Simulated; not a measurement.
System: NdSiRu (parent space group No. 129, strained and rattled), 6 atoms in the cell.

```yaml
crystal:
  lattice:
    - [4.19018, 0.04760, -0.02217]
    - [0.04760, 4.17034, 0.03165]
    - [-0.03596, 0.05133, 6.84360]
  atoms:
    - { symbol: Nd, position: [0.28398, 0.39572, 0.14361] }
    - { symbol: Nd, position: [0.76356, 0.88299, 0.80003] }
    - { symbol: Si, position: [0.28357, 0.37232, 0.63163] }
    - { symbol: Si, position: [0.75600, 0.88960, 0.28871] }
    - { symbol: Ru, position: [0.75600, 0.36775, 0.46273] }
    - { symbol: Ru, position: [0.27464, 0.88481, 0.45563] }
```
Lattice in Å, positions in fractions of it.

Theory: PBE, plane waves, PAW datasets (generated soft set 1).

Cutoff 420 eV; k-mesh 3×3×2 Γ-centred; Fermi–Dirac smearing of 0.15 eV; no spin polarisation; no spin–orbit coupling.

As given, the pressure is 2.47 GPa.

```csv
atom,Fx (eV/Å),Fy (eV/Å),Fz (eV/Å)
Nd1,-0.486,-0.042,-0.227
Nd2,0.295,-0.192,-0.388
Si3,-1.124,0.436,1.039
Si4,0.939,-0.602,-0.868
Ru5,1.543,1.074,-0.035
Ru6,-1.167,-0.675,0.480
```

(1) The cell is scaled to 98 % of its volume at fixed fractional coordinates. What happens?

Answers

(1) The pressure rises by 2.75 GPa to 5.22 GPa, a clamped-ion bulk modulus of about 136 GPa at this volume, and the free energy changes by +9.5 meV/atom.

| atom | Fx (eV/Å) | Fy (eV/Å) | Fz (eV/Å) |
| --- | --- | --- | --- |
| Nd1 | -0.524 | -0.036 | -0.423 |
| Nd2 | 0.319 | -0.215 | -0.247 |
| Si3 | -1.210 | 0.467 | 1.288 |
| Si4 | 1.008 | -0.648 | -1.100 |
| Ru5 | 1.666 | 1.157 | -0.028 |
| Ru6 | -1.259 | -0.725 | 0.511 |

The stress includes the program's correction for the finite plane-wave basis.

The k-mesh is coarse, so these values belong to this mesh and can lie far from the converged ones. The open f shell is treated without spin here, so this is a model state and not the ground state.
